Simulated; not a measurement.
# Mo2N: convergence and cost

The task, for Mo2N: test the k-point mesh.

Program: an electronic-structure code. Level of theory: DFT PBE, scalar-relativistic, plane waves, PAW. These are calculated values, not measurements.

3 further runs of the same task are left out: 3 for a known fault of the program. Runs told in other sessions of the task aren't counted.

### 1 The system as given

It takes space group I4_1/amd (No. 141, tetragonal). Conventional cell: a = 4.200 Å, b = 4.200 Å, c = 8.000 Å, α = 90.00°, β = 90.00°, γ = 90.00°. Mo (site symmetry 2mm) has 3 N at 2.06 to 2.10 Å in its first shell of neighbours. N (site symmetry -4m2) is surrounded by 6 Mo at 2.06 to 2.10 Å.

Coordinates:

```
Mo N
1.0
    -2.10000    2.10000    4.00000
     2.10000   -2.10000    4.00000
     2.10000    2.10000   -4.00000
Mo N
4 2
Direct
  0.25800 0.25800 0.00000
  0.00800 0.50800 0.50000
  0.49200 0.99200 0.50000
  0.74200 0.74200 0.00000
  0.00000 0.00000 0.00000
  0.75000 0.25000 0.50000
```

The structure comes from the Crystallography Open Database; it is used as listed.

### 2 The base run, which the others are set against

Contents of input.yaml:

```yaml
crystal:
  lattice:
    - [-2.1, 2.1, 4.0]
    - [2.1, -2.1, 4.0]
    - [2.1, 2.1, -4.0]
  atoms:
    - { symbol: Mo, position: [0.258, 0.258, 0.0] }
    - { symbol: Mo, position: [0.008, 0.508, 0.5] }
    - { symbol: Mo, position: [0.492, 0.992, 0.5] }
    - { symbol: Mo, position: [0.742, 0.742, 0.0] }
    - { symbol: "N", position: [0.0, 0.0, 0.0] }
    - { symbol: "N", position: [0.75, 0.25, 0.5] }
basis:
  ecutwfc: 420
kpoints:
  mp_grid: { grid: [12, 12, 12] }
hamiltonian:
  xc: pbe
scf:
  occupations: { method: gaussian, width: 0.1 }
output:
  forces: true
  stress: true
  eigenvalues: true
  populations: true
  write_density: true
  write_potential: true
  elf: true
  volumetric_format: npy
```

It was run beforehand and gave: -3432.2715 eV/atom at zero smearing, pressure 10.62 GPa, largest force 0.397 eV/Å, no gap on the mesh, in 6 SCF cycles and 38 s.

### 3 K-point mesh set to 1×1×1

Contents of input.yaml:

```yaml
crystal:
  lattice:
    - [-2.1, 2.1, 4.0]
    - [2.1, -2.1, 4.0]
    - [2.1, 2.1, -4.0]
  atoms:
    - { symbol: Mo, position: [0.258, 0.258, 0.0] }
    - { symbol: Mo, position: [0.008, 0.508, 0.5] }
    - { symbol: Mo, position: [0.492, 0.992, 0.5] }
    - { symbol: Mo, position: [0.742, 0.742, 0.0] }
    - { symbol: "N", position: [0.0, 0.0, 0.0] }
    - { symbol: "N", position: [0.75, 0.25, 0.5] }
basis:
  ecutwfc: 420
kpoints:
  mp_grid: { grid: [1, 1, 1] }
hamiltonian:
  xc: pbe
scf:
  occupations: { method: gaussian, width: 0.1 }
output:
  forces: true
  stress: true
  eigenvalues: true
```

Started as:

```console
dft run input.yaml --threads 1 --pin off --max-ram 2560MiB --backend cpu --events-out ev --progress --plain --runs-dir out
```

### 4 K-point mesh set to 2×2×2

input.yaml, as its differences from that of step 3:

```diff
@@ -15,3 +15,3 @@
 kpoints:
-  mp_grid: { grid: [1, 1, 1] }
+  mp_grid: { grid: [2, 2, 2] }
 hamiltonian:
```

### 5 K-point mesh set to 4×4×4

input.yaml, as its differences from that of step 4:

```diff
@@ -15,3 +15,3 @@
 kpoints:
-  mp_grid: { grid: [2, 2, 2] }
+  mp_grid: { grid: [4, 4, 4] }
 hamiltonian:
```

### 6 K-point mesh: 6×6×6

input.yaml, as its differences from that of step 5:

```diff
@@ -15,3 +15,3 @@
 kpoints:
-  mp_grid: { grid: [4, 4, 4] }
+  mp_grid: { grid: [6, 6, 6] }
 hamiltonian:
```

### 7 K-point mesh: 8×8×8

input.yaml, as its differences from that of step 6:

```diff
@@ -15,3 +15,3 @@
 kpoints:
-  mp_grid: { grid: [6, 6, 6] }
+  mp_grid: { grid: [8, 8, 8] }
 hamiltonian:
```

### 8 K-point mesh set to 10×10×10

input.yaml, as its differences from that of step 7:

```diff
@@ -15,3 +15,3 @@
 kpoints:
-  mp_grid: { grid: [8, 8, 8] }
+  mp_grid: { grid: [10, 10, 10] }
 hamiltonian:
```

### 9 K-point mesh set to 14×14×14

input.yaml, as its differences from that of step 8:

```diff
@@ -15,3 +15,3 @@
 kpoints:
-  mp_grid: { grid: [10, 10, 10] }
+  mp_grid: { grid: [14, 14, 14] }
 hamiltonian:
```

### 10 K-point mesh: 16×16×16

input.yaml, as its differences from that of step 9:

```diff
@@ -15,3 +15,3 @@
 kpoints:
-  mp_grid: { grid: [14, 14, 14] }
+  mp_grid: { grid: [16, 16, 16] }
 hamiltonian:
```

### 11 K-point mesh: 18×18×18

input.yaml, as its differences from that of step 10:

```diff
@@ -15,3 +15,3 @@
 kpoints:
-  mp_grid: { grid: [16, 16, 16] }
+  mp_grid: { grid: [18, 18, 18] }
 hamiltonian:
```

(Steps that only read results are left out.)

What results come out of these runs, taken together?

The runs gave:

| quantity | value |
| --- | --- |
| k-point mesh: within 10 and 1 meV/atom of 18×18×18 from | 6×6×6; 10×10×10 |

What this shows: In the sweep of the k-point mesh, 10×10×10 already comes within 1 meV/atom of the reference, and so do all later runs, at about 0.22 of the reference's time. The reference is only the best run made, not a proven limit. The error changes sign along the series, since a k mesh isn't variational, and a metal needs dense meshes to resolve its Fermi surface. Forces stay within 0.01 eV/Å of the reference from 12×12×12 on. The listed cell is far from this method's equilibrium (10.6 GPa, forces up to 0.40 eV/Å), so its values are not those of the relaxed crystal.

Run times: 10 of the runs behind this (PBE single point; inputs of 6 atoms) took 0.86 to 78 s of wall time each (median 13 s), on one thread of Arm Neoverse V1 or Arm Neoverse V2. The hosts were shared, so the times are rough. The program was a development build.
